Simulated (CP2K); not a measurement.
Set up this calculation in CP2K 2026.2, as the native input.

- Task: single point
- Functional: PBE
- Potentials or basis: POTENTIAL_UZH Bi GTH-PBE-q5, O GTH-PBE-q6; TZV2P-MOLOPT-PBE-GTH basis
- Density cutoff: 9524 eV
- k mesh: 8 × 8 × 5
- Occupations: fermi-dirac, width 0.05 eV
- Spin: no spin polarisation
- SCF solver: diagonalisation with k points
- Quickstep method: GPW
- EPS_DEFAULT: 1.0E-9
- EPS_SCF: 1.0E-6
- MAX_SCF: 100
- SCF_GUESS: ATOMIC
- k points reduced by the point group: yes
- Mesh centred on Gamma: yes
- CHOLESKY: OFF
- EPS_EIGVAL: 1.0E-7
- MIXING METHOD: BROYDEN_MIXING
- MIXING ALPHA: 0.4
- NBUFFER: 8
- NGRIDS: 4
- Basis sets: Bi TZV2P-MOLOPT-PBE-GTH-q5, O TZV2P-MOLOPT-PBE-GTH-q6
- Potentials: Bi GTH-PBE-q5 of POTENTIAL_UZH, O GTH-PBE-q6 of POTENTIAL_UZH
- ADDED_MOS: [16]
- REL_CUTOFF (Ry): 60 Ry
- MIXING BETA (1/bohr): 1.5 1/bohr
- CUTOFF of the grids: 700 Ry

Bi2O3:

```
CELL_PARAMETERS angstrom
3.85352 0.00000 0.00000
-1.92676 3.33725 0.00000
0.00000 0.00000 5.92726
ATOMIC_POSITIONS crystal
Bi 0.33333 0.66667 0.24352
Bi 0.66667 0.33333 0.75648
O 0.00000 0.00000 0.00000
O 0.33333 0.66667 0.63152
O 0.66667 0.33333 0.36848
```

Measurements of this composition are mostly on another form, of space group No. 14.

One way to write it, as run:

bi2o3_scf.inp

```
&GLOBAL
  PROJECT bi2o3_scf
  RUN_TYPE ENERGY_FORCE
  PRINT_LEVEL LOW
&END GLOBAL
&FORCE_EVAL
  METHOD QS
  STRESS_TENSOR ANALYTICAL
  &DFT
    BASIS_SET_FILE_NAME BASIS_MOLOPT_UZH
    POTENTIAL_FILE_NAME POTENTIAL_UZH
    &MGRID
      CUTOFF 700
      REL_CUTOFF 60
      NGRIDS 4
    &END MGRID
    &QS
      METHOD GPW
      EPS_DEFAULT 1.0E-9
    &END QS
    &KPOINTS
      SCHEME MONKHORST-PACK 8 8 5
      GAMMA_CENTERED T
      SYMMETRY T
      SYMMETRY_BACKEND SPGLIB
    &END KPOINTS
    &SCF
      SCF_GUESS ATOMIC
      EPS_SCF 1.0E-6
      MAX_SCF 100
      ADDED_MOS 16
      CHOLESKY OFF
      EPS_EIGVAL 1.0E-7
      &DIAGONALIZATION ON
        ALGORITHM STANDARD
      &END DIAGONALIZATION
      &MIXING ON
        METHOD BROYDEN_MIXING
        ALPHA 0.4
        BETA 1.5
        NBUFFER 8
      &END MIXING
      &SMEAR ON
        METHOD FERMI_DIRAC
        ELECTRONIC_TEMPERATURE [K] 580.226
      &END SMEAR
    &END SCF
    &XC
      &XC_FUNCTIONAL PBE
      &END XC_FUNCTIONAL
    &END XC
    &PRINT
      &KPOINTS ON
      &END KPOINTS
      &MULLIKEN ON
      &END MULLIKEN
      &MO ON
        ENERGIES T
        OCCUPATION_NUMBERS T
        &EACH
          QS_SCF 0
        &END EACH
        ADD_LAST NUMERIC
      &END MO
    &END PRINT
  &END DFT
  &SUBSYS
    &CELL
      ABC 3.8535231672 3.8535231672 5.9272598622
      ALPHA_BETA_GAMMA 90.0000000000 90.0000000000 119.9999999998
      PERIODIC XYZ
    &END CELL
    &COORD
      SCALED
      Bi  0.3333333333 0.6666666667 0.2435176500
      Bi  0.6666666667 0.3333333333 0.7564823500
      O   0.0000000000 0.0000000000 0.0000000000
      O   0.3333333333 0.6666666667 0.6315187100
      O   0.6666666667 0.3333333333 0.3684812900
    &END COORD
    &KIND Bi
      BASIS_SET TZV2P-MOLOPT-PBE-GTH-q5
      POTENTIAL GTH-PBE-q5
    &END KIND
    &KIND O
      BASIS_SET TZV2P-MOLOPT-PBE-GTH-q6
      POTENTIAL GTH-PBE-q6
    &END KIND
    &PRINT
      &ATOMIC_COORDINATES ON
      &END ATOMIC_COORDINATES
      &CELL ON
      &END CELL
      &SYMMETRY ON
      &END SYMMETRY
    &END PRINT
  &END SUBSYS
  &PRINT
    &FORCES ON
    &END FORCES
    &STRESS_TENSOR ON
    &END STRESS_TENSOR
  &END PRINT
&END FORCE_EVAL
```

Potentials or basis: POTENTIAL_UZH Bi GTH-PBE-q5, O GTH-PBE-q6; TZV2P-MOLOPT-PBE-GTH basis.

The run is started by

```sh
$ OMP_NUM_THREADS=1 cp2k.psmp -i bi2o3_scf.inp -o bi2o3_scf.out
```

Results of the run:

```yaml
Pressure: 6.7 GPa
Largest_force: 0.459 eV/Å
Band_gap_on_the_k_mesh: 1.23 eV, indirect (least direct gap 1.67 eV)
Mulliken_charges: Bi +2.11; O -1.36, -1.43 e
```

Caveat: Mulliken charges move with the basis; spin-orbit coupling is left out, which as a rule narrows the gap of such compounds by several tenths of an eV; an odd mesh through Γ misses points on the zone boundary, where band edges often lie; the basis of atomic orbitals isn't converged, which shifts pressures, moduli and gaps.

Wall time 2.3 min on 1 thread of Arm Neoverse V2 (shared host), peak memory 0.77 GiB.
